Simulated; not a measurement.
# AlGaN$_{2}$ (P-4m2), work and stress of cleavage

The calculation used DFT r2SCAN, scalar-relativistic, plane waves, PAW. Cutoff 500 eV, Γ-centred 7×7×3 k-points, Gaussian smearing of 0.05 eV. No spin polarisation. Energies are free energies at this smearing, counted from the undisturbed cell; pressure is positive in compression.

Reference structure (as given, not relaxed at this level; it stands at -0.4 GPa, and it needn't be the usual structure):

```
Al Ga N
1.0
    -3.14088    0.00000    0.00000
     0.00000   -3.14088    0.00000
     0.00000    0.00000    8.84768
Al Ga N
2 2 4
Cartesian
  -1.5704 -1.5704 7.2148
  -1.5704 -1.5704 2.7910
  0.0000 0.0000 5.0029
  0.0000 0.0000 0.5791
  -1.5704 0.0000 8.2689
  -1.5704 0.0000 3.8450
  0.0000 -1.5704 6.1608
  0.0000 -1.5704 1.7370
```

The cut lies on the cell's a–b face, a (0 0 1) plane (indices in the standard cell, whose axes needn't be the Cartesian ones shown) of area 9.87 Å², between layers 1.16 Å apart. Vector c is lengthened by d along the normal with the atoms' Cartesian places fixed: one unrelaxed cut a cell. The traction is positive where the two halves pull on each other.

| d (Å) | energy (J/m²) | traction (GPa) |
| --- | --- | --- |
| -0.30 | 1.06 | -73.6 |
| -0.15 | 0.25 | -34.8 |
| 0.00 | 0.00 | 1.1 |
| 0.25 | 0.64 | 46.8 |
| 0.50 | 2.16 | 71.3 |
| 0.75 | 4.05 | 76.6 |
| 1.00 | 5.85 | 64.6 |
| 1.50 | 8.24 | 31.8 |
| 2.00 | 9.22 | 12.8 |
| 3.00 | 9.80 | 2.1 |
| 4.50 | 9.95 | 0.5 |
| 6.00 | 9.99 | 0.2 |

Question: What are the work of separation and the cleavage stress, and do they fit the universal binding curve?

Answer: The energy levels off near W ≈ 9.99 J/m² (the traction is down to 0.2 GPa), the energy of the two unrelaxed faces, 5.00 J/m² each on average. The largest sampled traction is 76.6 GPa at d = 0.75 Å, and a parabola through it and its two neighbours peaks at σ_max ≈ 76.9 GPa, d ≈ 0.70 Å. The curve E = W[1 − (1 + d/ℓ)exp(−d/ℓ)] peaks in traction at d = ℓ with σ_max = W/(eℓ); with 1 J/m² per Å = 10 GPa this W and σ_max give ℓ = 0.48 Å. A parabola through that curve at the same three d peaks at 0.26 Å, against 0.70 Å here, so the traction peaks further out than on that curve. The cut parts unlike faces (N and Ga); in an ionic crystal that makes them polar, and the energy then depends on the thickness of the slab. Real crystals break at far lower stress, because cracks concentrate it, and on the plane of lowest W, which needn't be this one.

The cut is rigid; relaxing the faces lowers these energies and usually the stresses.

The gap closes along the scan, which can put kinks into the curve.

Timing: 12 of the runs behind this (r2SCAN single point; inputs of 8 atoms) took 8.1 to 23 s of wall time each (median 14 s), on 2 threads of Arm Neoverse V2. Launch command: `dft run input.yaml --threads 2 --pin off --max-ram 5120MiB --backend cpu --events-out ev --progress --plain --runs-dir out`. The hosts were shared, and the program was a development build.
